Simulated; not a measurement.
Runs of the program on Li. It takes space group Im-3m (No. 229, cubic). Conventional cell: a = 3.509 Å, b = 3.509 Å, c = 3.509 Å, α = 90.00°, β = 90.00°, γ = 90.00°. Li (site symmetry m-3m) is surrounded by 8 Li at 3.04 Å.

| task | level | cell | k mesh | cutoff (eV) | points for each segment of the path | mesh quality | gap on the mesh (eV) | pressure (GPa) | relaxed volume (Å³/atom) |
| --- | --- | --- | --- | --- | --- | --- | --- | --- | --- |
| band structure | revPBE | as given | 11 × 11 × 11 | 420 | 14 | not flagged | none | -0.3 | - |
| relaxation of cell and atoms | B3LYP | relaxed | 6 × 6 × 6 | 420 | - | coarse | none | 0.0 | 20.47 |
| single point | HF | as given | 6 × 6 × 6 | 420 | - | coarse | none | 2.1 | - |
| single point | r2SCAN50 | as given | 6 × 6 × 6 | 500 | - | coarse | none | (a) | - |
| relaxation of cell and atoms | BLYP+D3(BJ) | relaxed | 11 × 11 × 11 | 420 | - | not flagged | none | 0.0 | 15.72 |
| band structure | HSE06 | as given | 6 × 6 × 6 | 420 | 4 | coarse | none | -0.4 | - |
| relaxation of cell and atoms | LDA | relaxed | 11 × 11 × 11 | 420 | - | not flagged | none | 0.0 | 19.02 |
| relaxation of cell and atoms | RPBE+D4 | relaxed | 11 × 11 × 11 | 420 | - | not flagged | none | 0.0 | (b) |

Alike in all rows: potentials or basis built-in PAW; no spin polarisation; smearing fermi-dirac 0.05 eV.

Q: Estimate the missing entries.

A: (a) 0.2; (b) 20.58.

Caveats: some runs use coarse meshes; the potentials were made for another functional, which shifts forces and pressure (some runs); the plane-wave basis is chosen anew once the cell has moved, so the energies of steps on either side of that aren't comparable (some runs); the thresholds are loose for stress (some runs); the PAW data sets were made with another functional, which shifts forces and pressure a little (some runs); pairwise dispersion overbinds metals, which lowers pressure and volume (some runs); the volume moved by over 15 % (some runs); the volume moved by -27 % from the deposited cell, more than functionals usually miss (some runs).

A gap of «none» marks a metal or a gap under the smearing width.

Runs at the PBE level aren't shown here.

Timing: 8 timed runs behind this needed 0.85 to 33 s of wall time each (median 4.4 s), on 2 threads of Intel Xeon at 2.7 GHz. For example: revPBE band structure, 0.85 s; LDA cell relaxation, 1.9 s; RPBE+D4 cell relaxation, 2.4 s; HF single point, 6.3 s; B3LYP cell relaxation, 17 s; HSE06 band structure, 33 s. Launch command: `dft run input.yaml --threads 2 --pin off --max-ram 5632MiB --backend cpu --events-out ev --progress --plain --runs-dir out`. The times give a sense of scale, and aren't a controlled comparison. The hosts were shared, so the times are rough. The program was a development build.
